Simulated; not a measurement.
**GaN with carbon replacing Ga: Gradients around a point defect**

Defect: carbon replacing Ga, cell charge +1, 32 atoms; a supercell of GaN (wurtzite type, P6_3mc) built from a COD entry, with the ions relaxed around the defect (PBE).

```cif
data_Ga15CN16
_symmetry_space_group_name_H-M 'P3m1'
_symmetry_Int_Tables_number 156
_cell_length_a 6.3600
_cell_length_b 6.3600
_cell_length_c 10.3320
_cell_angle_alpha 90.000
_cell_angle_beta 90.000
_cell_angle_gamma 120.000
loop_
_atom_site_label
_atom_site_type_symbol
_atom_site_symmetry_multiplicity
_atom_site_Wyckoff_symbol
_atom_site_fract_x
_atom_site_fract_y
_atom_site_fract_z
C C 1 a 0.0000 0.0000 0.0034
Ga2 Ga 1 a 0.0000 0.0000 0.4966
Ga3 Ga 3 d 0.9891 0.4945 0.0024
Ga4 Ga 3 d 0.0039 0.5020 0.4998
Ga9 Ga 3 d 0.1655 0.8345 0.2421
Ga10 Ga 3 d 0.1614 0.8386 0.7541
Ga15 Ga 1 c 0.6667 0.3333 0.2550
Ga16 Ga 1 c 0.6667 0.3333 0.7463
N17 N 1 a 0.0000 0.0000 0.1517
N18 N 1 a 0.0000 0.0000 0.6835
N19 N 3 d 0.9973 0.4987 0.1879
N20 N 3 d 0.0056 0.5028 0.6935
N25 N 3 d 0.1655 0.8345 0.4322
N26 N 3 d 0.1375 0.8625 0.9497
N31 N 1 c 0.6667 0.3333 0.4433
N32 N 1 c 0.6667 0.3333 0.9347
```

One atom of each set is listed.

Level of theory: DFT, PBE, plane waves and PAW, scalar-relativistic, 420 eV cutoff, Γ-centred 4×4×2 k-points, Fermi–Dirac smearing 0.01 eV, cell charge +1.

Conventions: |V_zz| ≥ |V_yy| ≥ |V_xx|, η = (V_xx − V_yy)/V_zz, C_Q = eQV_zz/h.

Moments used: Q(14N) = 20.44 mb; Q(69Ga) = 171.0 mb. A dash for C_Q marks nuclei without such a moment.

The last gradient column comes from a run on the pure host: its own cell of 4 atoms at the same lattice, PBE, 12×12×7 k-points, ions relaxed with PBE. Small differences can come from the two k-meshes. Its pressure is 7 GPa.

Question: List the sites by distance from the defect with their parameters.

Answer: The run is not spin-polarised.

| site | atoms alike | distance (Å) | to the next image (Å) | V_zz (10²¹ V/m²) | η | C_Q (MHz) | V_zz (η) in the pure host |
| --- | --- | --- | --- | --- | --- | --- | --- |
| C | 1 | 0.00 | 6.36 | -0.67 | 0.00 | – | Ga 0.42 (0.00) |
| N17 | 1 | 1.53 | 6.54 | 6.59 | 0.00 | 3.26 | 0.024 (0.00) |
| N26 | 3 | 1.61 | 5.13 | 6.92 | 0.09 | 3.42 | 0.024 (0.00) |
| Ga9 | 3 | 3.07 | 5.46 | 4.54 | 0.66 | 18.8 | 0.42 (0.00) |
| Ga10 | 3 | 3.13 | 5.54 | 4.05 | 0.76 | 16.7 | 0.42 (0.00) |
| Ga3 | 3 | 3.18 | 3.18 | -8.86 | 0.21 | -36.6 | 0.42 (0.00) |
| N18 | 1 | 3.31 | 7.03 | 0.24 | 0.00 | 0.118 | 0.024 (0.00) |
| N19 | 3 | 3.71 | 3.71 | -0.55 | 0.67 | -0.271 | 0.024 (0.00) |
| N32 | 1 | 3.74 | 3.74 | -0.46 | 0.00 | -0.226 | 0.024 (0.00) |
| N31 | 1 | 5.84 | 5.84 | 0.45 | 0.00 | 0.221 | 0.024 (0.00) |
| Ga4 | 3 | 6.03 | 6.03 | 1.98 | 0.15 | 8.19 | 0.42 (0.00) |

The nearest sites are listed, then the nearest (where missing) and the farthest of each element: 11 of 16 sites, with |V_zz| up to 2.50 on the others.

Against the pure host, among the host's own atoms, the gradient tensor moves most on Ga3 at 3.18 Å, by 9.08 along its most changed direction (V_zz from 0.42 to -8.86); on Ga4, the farthest listed (6.03 Å), it moves by 1.57. On Ga9 the largest value lies along another axis than in the host, so the two V_zz can't be compared directly.

The impurity has 4 N at 1.53–1.61 Å.

The defect repeats with the cell of 32 atoms, so it feels its images. Ga3, N19, N32, N31 and Ga4 lie about as near to a second image as to the first, so V_zz and η there (zeros too) aren't those beside a lone defect. The relaxation keeps the site symmetry 3m of the start, so the impurity can move only along its axis; a start off the site could end lower. A uniform background compensates the cell's charge.

The relaxation (7 steps) took 6.3 min of wall time (6.3 min of CPU time) and 0.99 GiB at its peak, on 1 thread of Arm Neoverse V1 (aarch64; 8 cores open to the job, memory cap 3.0 GiB, no GPU), a shared host with a load of 0.9 a core.
